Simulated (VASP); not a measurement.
The system is Cu2O (Cuprite).

```
CELL_PARAMETERS angstrom
4.26000 0.00000 0.00000
0.00000 4.26000 0.00000
0.00000 0.00000 4.26000
ATOMIC_POSITIONS crystal
Cu 0.75000 0.25000 0.75000
Cu 0.75000 0.75000 0.25000
Cu 0.25000 0.75000 0.75000
Cu 0.25000 0.25000 0.25000
O 0.50000 0.50000 0.50000
O 0.00000 0.00000 0.00000
```

| Item | Value |
| --- | --- |
| Program | VASP 6.6.1 |
| Task | relaxation of cell and atoms |
| Functional | optB88-vdW |
| Potentials or basis | VASP PAW PBE potentials, release 64 (Cu, O) |
| Cutoff | 600 eV |
| k mesh | 6 × 6 × 6 |
| Occupations | fermi-dirac, width 0.05 eV |
| Spin | no spin polarisation |

At the start: pressure 2.9 GPa; volume 12.88 Å³/atom.

Where does the relaxation end?

Over 3 steps the energy falls by 3.0 meV/atom and the volume is 13.21 Å³/atom (+2.5 %); space group Pn-3m (No. 224, to 0.05 Å).

The path:
| step | energy change (eV) | largest force (eV/Å) | pressure (GPa) | volume (Å³) |
| --- | --- | --- | --- | --- |
| 1 | 0.0000 | 0.0000 | 2.90 | 77.31 |
| 2 | -0.0157 | 0.0000 | -1.00 | 79.95 |
| 3 | -0.0179 | 0.0000 | 0.00 | 79.27 |

Final structure:
```
CELL_PARAMETERS angstrom
4.29577 0.00000 0.00000
0.00000 4.29577 0.00000
0.00000 0.00000 4.29577
ATOMIC_POSITIONS crystal
Cu 0.75000 0.25000 0.75000
Cu 0.75000 0.75000 0.25000
Cu 0.25000 0.75000 0.75000
Cu 0.25000 0.25000 0.25000
O 0.50000 0.50000 0.50000
O 0.00000 0.00000 0.00000
```

Caveat: the PAW data sets were made with another functional, which shifts forces and pressure a little.

The optB88-vdW cell relaxation behind this (6 atoms in its input) took 5.4 min of wall time on one MPI rank of Intel Xeon Platinum 8375C (Ice Lake). Launch command: `mpirun -np 1 vasp_std > vasp.out`. The host was shared with other jobs.
